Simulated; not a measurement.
**Cu: energy along a strain**

Cu, Fm-3m, a = 3.630 Å. The program: PBE, PAW, 420 eV, Γ-centred 28×28×28 mesh on 1 atom, Gaussian smearing 0.15 eV; no spin polarisation. Cell vectors (Å): 0.000 1.815 1.815; 1.815 0.000 1.815; 1.815 1.815 0.000. The cell is strained by x per cent times the pattern (0 1 0 0 0 0) in the order xx yy zz yz xz xy (engineering shears), with fractional coordinates held. y is the free energy over the start, V0 = 11.956 Å³/atom.

| x (%) | y (meV/atom) |
| --- | --- |
| -2.00 | ? |
| -1.50 | 1.53 |
| -1.00 | 0.67 |
| 0.00 | 0.00 |
| 0.50 | 0.18 |
| 1.00 | 0.68 |
| 1.50 | 1.51 |
| 2.00 | 2.65 |

Task: Fit y = c2 x² + c3 x³ to the other rows, get the stiffness along the pattern, and predict the missing energy.

Result: Least squares on the rows shown. y = 0.6734 x² − 0.004550 x³. The clamped-ion stiffness p·C·p = 2 × 6.734 eV × 160.2 / 11.956 Å³ = 180 GPa, which is C22 in these axes (C11 of the cubic crystal). At x = -2.00 the fit asked for gives 2.73 meV/atom. The run gave 2.75 meV/atom, so the fit is 0.02 meV/atom too low, a small miss on the scale of the series.

Cost: 8 runs of about 5.4 core-minutes in all, on Intel Xeon Processor @ 2.50GHz (Skylake/Cascade Lake) (shared hosts).